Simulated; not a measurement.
ZnSnO3:

```
Sn Zn O
1.0
     2.67545    1.54467    4.74148
    -2.67545    1.54467    4.74148
     0.00000   -3.08934    4.74148
Sn Zn O
2 2 6
Direct
  0.50184 0.50184 0.50184
  0.00184 0.00184 0.00184
  0.78407 0.78407 0.78407
  0.28407 0.28407 0.28407
  0.39277 0.10711 0.71281
  0.71281 0.39277 0.10711
  0.10711 0.71281 0.39277
  0.21281 0.60711 0.89277
  0.60711 0.89277 0.21281
  0.89277 0.21281 0.60711
```

The cell comes from a database or a generator and needn't be the stable form of this composition.

Base run:

- Program: an electronic-structure code
- Functional: PBEsol
- Potentials or basis: built-in PAW
- Cutoff: 420 eV (not typed: the program's choice for these potentials)
- k mesh: 6 × 6 × 6
- Occupations: fermi-dirac, width 0.05 eV
- Spin: no spin polarisation

Its results: band gap on the k mesh 0.99 eV, direct; pressure -7.1 GPa; largest force 0.052 eV/Å.

Problem. The run is repeated on the same cell with these changes: functional from PBEsol to r2SCAN; cutoff from 420 eV (not typed: the program's choice for these potentials) to 500 eV (not typed: the program's choice for these potentials). What comes out?

Solution. Band gap on the k mesh 1.64 eV, direct; pressure -8.3 GPa; largest force 0.099 eV/Å.

r2SCAN gives the wider gap, since meta-GGAs in the generalised Kohn-Sham scheme recover part of the derivative discontinuity.

Caveats: spin-orbit coupling is left out, which moves the levels of the heavy elements; the PAW data sets come from PBE, with cores solved anew for the run's functional, which leaves a small shift of forces and pressure.

Wall time of the runs with 10 atoms in the input: PBEsol band structure, 42 s; r2SCAN band structure, 48 s. They ran on 4 threads of Intel Xeon at 2.5 GHz (Skylake/Cascade Lake). Launch command: `dft run input.yaml --threads 4 --pin off --max-ram 11264MiB --backend cpu --events-out ev --progress --plain --runs-dir out`. Each time covers all that its run computed. The hosts were shared with other jobs. The program was a development build.
